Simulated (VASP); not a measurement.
# LiTaO₃: convergence, self-consistent run

LiTaO₃, R3c (no. 161), 10 atoms in the cell. RevPBE; PAW potentials Ta_pv, O, Li_sv (PBE set). VASP 6.6.1.

Wanted: energy within 0.2 meV/atom; levels at the zone centre within 0.003 eV.

What the run is for: comparing ways to start.

Levels at the zone centre: counted from the valence top at that point.

POSCAR:
```
LiTaO3
1.0
    2.5770000000      1.4878316437      4.5943333333
   -2.5770000000      1.4878316437      4.5943333333
    0.0000000000     -2.9756632874      4.5943333333
Ta O Li
2 6 2
Direct
    0.4991000000      0.4991000000      0.4991000000
    0.9991000000      0.9991000000      0.9991000000
    0.1363000000      0.7735700000      0.3807300000
    0.7735700000      0.3807300000      0.1363000000
    0.3807300000      0.1363000000      0.7735700000
    0.8807300000      0.2735700000      0.6363000000
    0.6363000000      0.8807300000      0.2735700000
    0.2735700000      0.6363000000      0.8807300000
    0.2192000000      0.2192000000      0.2192000000
    0.7192000000      0.7192000000      0.7192000000
```

## How the run starts

| How the run starts | Energy less reference (meV/atom) | Levels at the zone centre, largest deviation (eV) | Time (s) |
|---|---|---|---|
| from scratch: 15 SCF iterations | 0.00 | 0.0000 | 222 |
| density of a coarse mesh (ICHARG 1): 15 + 11 SCF iterations (time of both runs) | 0.00 | 0.0000 | 280 |
| orbitals of a lower cutoff (ISTART 1): 15 + 5 SCF iterations (time of both runs) | 0.00 | 0.0002 | 222 |
| orbitals of a loose run: 11 + 4 SCF iterations (time of both runs) | 0.00 | 0.0001 | 197 |

## Question

For each series: keep the first row unless others stay within half of the tolerance and take at least 30 % less time, and then take the fastest.

## Answer

- How the run starts: from scratch: 15 SCF iterations

The chosen settings are those of the reference run.

Values of the reference run: Levels at the zone centre: 0, 0, 3.924 eV from the valence top at Gamma.

## The input

INCAR:
```
SYSTEM = LiTaO3
GGA = RE
ISMEAR = 0
SIGMA = 0.03
LWAVE = .FALSE.
LCHARG = .FALSE.
ISIF = 2
PREC = Accurate
LASPH = .TRUE.
LREAL = .FALSE.
ALGO = Normal
EDIFF = 1E-6
NELM = 120
GGA_COMPAT = .FALSE.
ENCUT = 650
EFERMI = MIDGAP
```

KPOINTS:
```
k-points
0
Gamma
  6 6 6
```

Commands:
```
cat potpaw_PBE.64/Ta_pv/POTCAR potpaw_PBE.64/O/POTCAR potpaw_PBE.64/Li_sv/POTCAR > POTCAR
mpirun -np 1 vasp_std > vasp.out
```

The chosen input took VASP 6.6.1 222 s on 1 core (Intel Xeon Platinum 8259CL @ 2.50GHz (Skylake/Cascade Lake)), a shared host.

## An input that fails: restart asked without its files

VASP's message: ERROR: charge density could not be read from file CHGCAR for ICHARG>10.

Changes against the starting input:
```
- NELM = 120
+ NELM = 60
+ ICHARG = 11
```
